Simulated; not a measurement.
## PHPbO4: do the settings matter for the field gradients?

This input was run with an electronic-structure code:

```yaml
crystal:
  lattice:
    - [4.789454, 0.0, 0.0]
    - [0.0, 6.634853, 0.0]
    - [-0.685419, 0.0, 5.812736]
  atoms:
    - { symbol: H, position: [0.503252, 0.488291, 0.001633] }
    - { symbol: H, position: [0.503252, 0.511709, 0.501633] }
    - { symbol: P, position: [0.494462, 0.789352, 0.750075] }
    - { symbol: P, position: [0.494462, 0.210648, 0.250075] }
    - { symbol: Pb, position: [0.998911, 0.201636, 0.746154] }
    - { symbol: Pb, position: [0.998911, 0.798364, 0.246154] }
    - { symbol: O, position: [0.371311, 0.650078, 0.927734] }
    - { symbol: O, position: [0.618822, 0.653797, 0.563103] }
    - { symbol: O, position: [0.618822, 0.346203, 0.063103] }
    - { symbol: O, position: [0.371311, 0.349922, 0.427734] }
    - { symbol: O, position: [0.258259, 0.92167, 0.625004] }
    - { symbol: O, position: [0.738682, 0.916638, 0.871497] }
    - { symbol: O, position: [0.738682, 0.083362, 0.371497] }
    - { symbol: O, position: [0.258259, 0.07833, 0.125004] }
kpoints:
  mp_grid: { grid: [5, 3, 4] }
scf:
  occupations: { method: fermi_dirac, width: 0.02 }
hamiltonian:
  xc: pbe
  pseudopotentials: { kind: paw }
output:
  forces: true
  stress: true
  populations: true
  efg:
    quadrupole_moments_barn: { H: 0.00285783, O: -0.02558 }
    contact_densities: true
basis:
  ecutwfc: "300 eV"
```

```sh
dft run input.yaml --threads 1 --pin off --max-ram 2560MiB --backend cpu --events-out ev --progress --plain --runs-dir out
```

It converged. Of its output the block on the nuclei alone is shown, without the SCF iterations, energies, forces and stress (one atom of each set):

```
--- PAW observables at the nuclei: V_zz in 10²¹ V/m², potentials from the cell's mean, atoms counted from 1 ---
  atom   1  H  V_zz =    +0.881081   η = 0.2738   by run symmetry: allowed   C_q = +0.0609 MHz
            electrostatic potential = -39.004801 V   contact ρ = 2.252312 e/Å³
  atom   3  P  V_zz =    +1.686956   η = 0.1869   by run symmetry: allowed
            electrostatic potential = -1490.609772 V   contact ρ = 16007.976372 e/Å³
  atom   5  Pb V_zz =   -16.005809   η = 0.6155   by run symmetry: allowed
            electrostatic potential = -17474.822405 V   contact ρ = 16532796.745057 e/Å³
  atom   7  O  V_zz =    +8.679911   η = 0.4233   by run symmetry: allowed   C_q = -5.3687 MHz
            electrostatic potential = -621.325193 V   contact ρ = 2156.875388 e/Å³
  atom   8  O  V_zz =    +9.501958   η = 0.6555   by run symmetry: allowed   C_q = -5.8772 MHz
            electrostatic potential = -620.913185 V   contact ρ = 2156.275637 e/Å³
  atom  11  O  V_zz =    +8.757798   η = 0.6660   by run symmetry: allowed   C_q = -5.4169 MHz
            electrostatic potential = -621.273958 V   contact ρ = 2157.104571 e/Å³
  atom  12  O  V_zz =    +8.741023   η = 0.6540   by run symmetry: allowed   C_q = -5.4065 MHz
            electrostatic potential = -621.275775 V   contact ρ = 2157.119479 e/Å³
```

Problem. Can these gradients be trusted, and how do they compare with a run on standard settings?

Solution. Not as converged values. Against the standard input the change is `basis.ecutwfc`: not typed → 300 eV. A site carries the number of its first atom; V_zz in 10²¹ V/m².

| site | V_zz standard | η standard | V_zz here | η here |
| --- | --- | --- | --- | --- |
| H | 0.74 | 0.32 | 0.88 | 0.27 |
| P | 1.67 | 0.19 | 1.69 | 0.19 |
| Pb | -16.19 | 0.59 | -16.01 | 0.62 |
| O7 | 9.10 | 0.42 | 8.68 | 0.42 |
| O8 | 9.98 | 0.65 | 9.50 | 0.66 |
| O11 | 9.16 | 0.67 | 8.76 | 0.67 |
| O12 | 9.15 | 0.65 | 8.74 | 0.65 |

The largest change of V_zz is on O8, from 9.98 to 9.50. In per cent, |V_zz| changes by +19 on H, +1 on P, -1 on Pb, -5 to -4 on O (all sites that start above 0.5). SCF iterations: 8 and 8. New warnings: cutoff below recommended. In the changed run the cutoff of 300 eV lies below the one recommended for these PAW files, so its values aren't converged ones.

On the reference run: The largest force is 0.3 eV/Å, so the atoms aren't at the calculated equilibrium and relaxing them would move these values. Spin–orbit coupling is left out, which by the program's warning shifts gradients at and beside heavy atoms such as Pb by some per cent, and by up to a factor of two.

Of two timed runs behind this (inputs of 14 atoms), the shorter needed 31 s of wall time and the longer 46 s, on one thread of Intel Xeon Platinum 8375C (Ice Lake). The hosts were shared, and the program was a development build.
